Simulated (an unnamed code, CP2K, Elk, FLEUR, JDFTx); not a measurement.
**Equation of state of NaF under PBEsol**

```cif
data_structure
_symmetry_space_group_name_H-M 'P 1'
_symmetry_Int_Tables_number 1
_cell_length_a 3.2810
_cell_length_b 3.2810
_cell_length_c 3.2810
_cell_angle_alpha 60.000
_cell_angle_beta 60.000
_cell_angle_gamma 60.000
_cell_volume 24.97
loop_
_atom_site_label
_atom_site_type_symbol
_atom_site_fract_x
_atom_site_fract_y
_atom_site_fract_z
_atom_site_occupancy
Na1 Na 0.00000 0.00000 0.00000 1
F1 F 0.50000 0.50000 0.50000 1
```

The cell was scaled at fixed shape and fractions and run with CP2K, POTENTIAL_UZH Na GTH-PBE-q9, F GTH-PBE-q7; TZVP-MOLOPT-PBE-GTH basis; PBEsol, k mesh 10 × 10 × 10 on the cell of 2 atoms, fermi-dirac occupations of 0.05 eV, no spin polarisation, no spin-orbit coupling. The potentials were made for PBE. Energies are those that the program minimises, any entropy of the smearing included.

```csv
V (Å³/atom),energy over the lowest row (meV/atom)
11.7379,9.827
11.9877,4.576
12.2374,1.643
12.4872,?
12.7369,0.000
12.9867,1.329
13.2364,3.893
```

Task: Fit the third-order Birch-Murnaghan form, give V0, B0 and B′, and predict the energy left open.

Result: With y = (V0/V)^(2/3), E = E0 + (9 V0 B0/16) [(y - 1)³ B′ + (y - 1)² (6 - 4y)]. Least squares through the rows shown give V0 = 12.6108 Å³/atom, E0 = -0.153 meV, B0 = 45.75 GPa (1 eV/Å³ = 160.218 GPa) and B′ = 4.92, with a largest miss of 0.129 meV, so B0 and B′ are loose. At V = 12.4872 the form with these constants gives 0.023 meV; the run gave 0.051 meV an atom. Other set-ups at this level, from all their volumes (Å³/atom, GPa): Elk, all-electron APW+lo, large basis: V0 12.405, B0 48.49; FLEUR, all-electron, FLAPW: V0 12.400, B0 48.53; JDFTx, PseudoDojo-SR-PBEsol-0.4.1-standard with smoothed tails: V0 12.390, B0 48.53; the unnamed code, all-electron LAPW, scalar-relativistic: V0 12.404, B0 48.46.

Wall times with 2 atoms in the input: PBEsol equation of state in the unnamed code, 38 s on one thread of Arm Neoverse V2. Each time covers all that its run computed. The hosts were shared, so the times are rough. The unnamed code was a development build.
